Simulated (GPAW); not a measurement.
WSeS:

```
CELL_PARAMETERS angstrom
3.24811 0.00000 0.00000
-1.62406 2.81295 0.00000
0.00000 0.00000 13.45876
ATOMIC_POSITIONS crystal
W 0.66667 0.33333 0.74315
W 0.33333 0.66667 0.25685
Se 0.66667 0.33333 0.13072
Se 0.33333 0.66667 0.86928
S 0.33333 0.66667 0.62976
S 0.66667 0.33333 0.37024
```

The cell comes from a database or a generator and needn't be the stable form of this composition.

```yaml
Program: GPAW 26.7.0
Task: relaxation of cell and atoms
Functional: PBEsol
Potentials_or_basis: PAW data sets generated in the run's folder for this functional
Cutoff: 600 eV
Basis: pw
k_mesh: 6 × 6 × 2
Occupations: fermi-dirac, width 0.05 eV
Spin: no spin polarisation
```

At the start: pressure -2.7 GPa; volume 20.49 Å³/atom.

Q: Where does the relaxation end?

A: Over 15 steps the energy falls by 6.8 meV/atom and the volume is 19.24 Å³/atom (-6.1 %); space group P-3m1 (No. 164, to 0.05 Å).

The path:
```csv
step,energy change (eV),largest force (eV/Å),pressure (GPa),volume (Å³)
1,0.0000,0.1121,-2.73,122.97
2,-0.0058,0.0394,-2.29,122.66
3,-0.0215,0.2446,-0.18,121.04
4,-0.0250,0.2306,0.09,120.63
5,-0.0324,0.1024,0.26,119.56
6,-0.0330,0.0430,0.01,119.55
7,-0.0331,0.0120,-0.13,119.58
8,-0.0332,0.0101,-0.19,119.58
9,-0.0335,0.0464,-0.31,119.50
10,-0.0341,0.0947,-0.45,119.23
11,-0.0355,0.1643,-0.63,118.42
12,-0.0375,0.2115,-0.69,116.85
13,-0.0391,0.1638,-0.47,115.67
14,-0.0404,0.0469,-0.11,115.31
15,-0.0406,0.0073,0.00,115.46
```

Final structure:
```yaml
crystal:
  lattice:
    - [3.20675, 0.00000, 0.00000]
    - [-1.60337, 2.77712, 0.00000]
    - [0.00000, 0.00000, 12.96462]
  atoms:
    - { symbol: W, position: [0.66667, 0.33333, 0.74355] }
    - { symbol: W, position: [0.33333, 0.66667, 0.25645] }
    - { symbol: Se, position: [0.66667, 0.33333, 0.12464] }
    - { symbol: Se, position: [0.33333, 0.66667, 0.87536] }
    - { symbol: S, position: [0.33333, 0.66667, 0.62521] }
    - { symbol: S, position: [0.66667, 0.33333, 0.37479] }
```

Caveat: the real-space grid changes only in steps as the cell moves; this functional lacks dispersion, which binds the layers, so the pressure and a relaxed spacing across them are unreliable.

Timing: the PBEsol cell relaxation behind this (6 atoms in its input) needed 9.6 min of wall time on one thread of Arm Neoverse V2. The host was shared, so the time is rough.
